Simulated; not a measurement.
Crystal: SnS.

```xyz
4
Lattice="2.0740 -5.7400 0.0000 2.0740 5.7400 0.0000 0.0000 0.0000 4.1770" Properties=species:S:1:pos:R:3 pbc="T T T"
Sn    2.0740    4.3624    3.1327
Sn    2.0740   -4.3624    1.0442
S     2.0740    1.7335    3.1327
S     2.0740   -1.7335    1.0442
```

Measurements of this composition are mostly on another form, of space group No. 62.

* Program: an electronic-structure code
* Task: relaxation of cell and atoms
* Functional: SVWN5
* Potentials or basis: built-in PAW
* Cutoff: 420 eV (not typed: the program's choice for these potentials)
* k mesh: 7 × 7 × 7
* Occupations: fermi-dirac, width 0.05 eV
* Spin: no spin polarisation

At the start: volume 24.86 Å³/atom.

**Question.** How do energy, volume and symmetry change on relaxing?

**Answer.** It ends after 8 steps and the volume is 22.36 Å³/atom (-10.0 %); space group Cmcm (No. 63, to 0.05 Å).

The path:
| step | energy change (eV) | largest force (eV/Å) | volume (Å³) |
| --- | --- | --- | --- |
| 1 | 0.0000 | 0.5715 | 99.45 |
| 2 | -0.1773 | 0.4362 | 87.96 |
| 3 | -0.2055 | 0.1073 | 88.45 |
| 4 | -0.2111 | 0.0267 | 90.50 |
| 5 | -0.2130 | 0.0327 | 89.53 |
| 6 | -0.2132 | 0.0110 | 89.46 |
| 7 | -0.2132 | 0.0006 | 89.46 |
| 8 | -0.2116 | 0.0012 | 89.46 |

Final structure:
```cif
data_structure
_symmetry_space_group_name_H-M 'P 1'
_symmetry_Int_Tables_number 1
_cell_length_a 5.9380
_cell_length_b 5.9380
_cell_length_c 3.9974
_cell_angle_alpha 90.000
_cell_angle_beta 90.000
_cell_angle_gamma 140.603
_cell_volume 89.46
loop_
_atom_site_label
_atom_site_type_symbol
_atom_site_fract_x
_atom_site_fract_y
_atom_site_fract_z
_atom_site_occupancy
Sn1 Sn 0.12256 0.87744 0.75000 1
Sn2 Sn 0.87744 0.12256 0.25000 1
S1 S 0.35293 0.64707 0.75000 1
S2 S 0.64707 0.35293 0.25000 1
```

Caveat: the plane-wave basis is chosen anew once the cell has moved, so the energies of steps on either side of that aren't comparable; the volume moved by -10 % from the deposited cell, more than functionals usually miss; the PAW data sets come from PBE, with cores solved anew for the run's functional, which leaves a small shift of forces and pressure.

Timing: the SVWN5 cell relaxation behind this (4 atoms in its input) took 30 s (wall time) on 2 threads of Arm Neoverse V1, with a peak memory of 0.44 GiB. The command was `dft run input.yaml --threads 2 --pin off --max-ram 5120MiB --backend cpu --events-out ev --progress --plain --runs-dir out`. The host was shared, and the program was a development build.
